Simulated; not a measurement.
# AlCo3C: relaxation of cell and atoms with RPBE

AlCo3C:

```
CELL_PARAMETERS angstrom
3.72291 0.00000 0.00000
0.00000 3.72291 0.00000
0.00000 0.00000 3.72291
ATOMIC_POSITIONS crystal
Co 0.50000 0.50000 0.00000
Co 0.50000 0.00000 0.50000
Co 0.00000 0.50000 0.50000
Al 0.00000 0.00000 0.00000
C 0.50000 0.50000 0.50000
```

The cell comes from a database or a generator and needn't be the stable form of this composition.

```yaml
Program: an electronic-structure code
Task: relaxation of cell and atoms
Functional: RPBE
Potentials_or_basis: built-in PAW
Cutoff: "420 eV (not typed: the program's choice for these potentials)"
k_mesh: 7 × 7 × 7
Occupations: fermi-dirac, width 0.05 eV
Spin: collinear spin, ferromagnetic start
Starting_moments: "[2.0, 2.0, 2.0, 0.0, 0.0] μB"
```

| Quantity | Value |
| --- | --- |
| Relaxed volume | 10.50 Å³/atom |
| Relaxed cell | a = 3.744 Å, b = 3.744 Å, c = 3.744 Å, α = 90.00°, β = 90.00°, γ = 90.00° |
| Space group after relaxing (to 0.05 Å) | Pm-3m (No. 221) |
| Energy gained by relaxing | 2.1 meV/atom |
| Ionic steps | 6 |
| Pressure after relaxing | 0.0 GPa |
| Band gap on the k mesh | none (metal or under the smearing width) |
| Net moment | 0.00 μB per cell |
| Absolute moment | 0.00 μB per cell |

The path:
| step | energy change (eV) | largest force (eV/Å) | volume (Å³) |
| --- | --- | --- | --- |
| 1 | 0.0000 | 0.0000 | 51.60 |
| 2 | -0.0074 | 0.0000 | 52.05 |
| 3 | -0.0093 | 0.0000 | 52.47 |
| 4 | -0.0105 | 0.0000 | 52.47 |
| 5 | -0.0105 | 0.0000 | 52.49 |
| 6 | -0.0106 | 0.0000 | 52.49 |

Final structure:
```
CELL_PARAMETERS angstrom
3.74411 0.00000 0.00000
0.00000 3.74411 0.00000
0.00000 0.00000 3.74411
ATOMIC_POSITIONS crystal
Co 0.50000 0.50000 0.00000
Co 0.50000 0.00000 0.50000
Co 0.00000 0.50000 0.50000
Al 0.00000 0.00000 0.00000
C 0.50000 0.50000 0.50000
```

Levels at points of the mesh, in eV from the Fermi level:
Spin up:
```
           k point  band 25  band 26  band 27  band 28  band 29  band 30  band 31  band 32  band 33  band 34
(0.00, 0.00, 0.00)    -1.06    -1.06    -1.06    -0.14    -0.14    -0.14     0.13     3.27     3.37     3.37
```
Spin down:
| k point | band 25 | band 26 | band 27 | band 28 | band 29 | band 30 | band 31 | band 32 | band 33 | band 34 |
| --- | --- | --- | --- | --- | --- | --- | --- | --- | --- | --- |
| (0.00, 0.00, 0.00) | -1.06 | -1.06 | -1.06 | -0.14 | -0.14 | -0.14 | 0.13 | 3.27 | 3.37 | 3.37 |

Wall time 19 s on 2 threads of Intel(R) Xeon(R) Platinum 8488C (Sapphire Rapids), with other jobs on the host, peak memory 0.44 GiB.

Caveat: the starting moments collapsed, and a magnetic state may lie lower; the plane-wave basis is chosen anew once the cell has moved, so the energies of steps on either side of that aren't comparable; the PAW data sets come from PBE, with cores solved anew for the run's functional, which leaves a small shift of forces and pressure; the starting moments weren't kept.
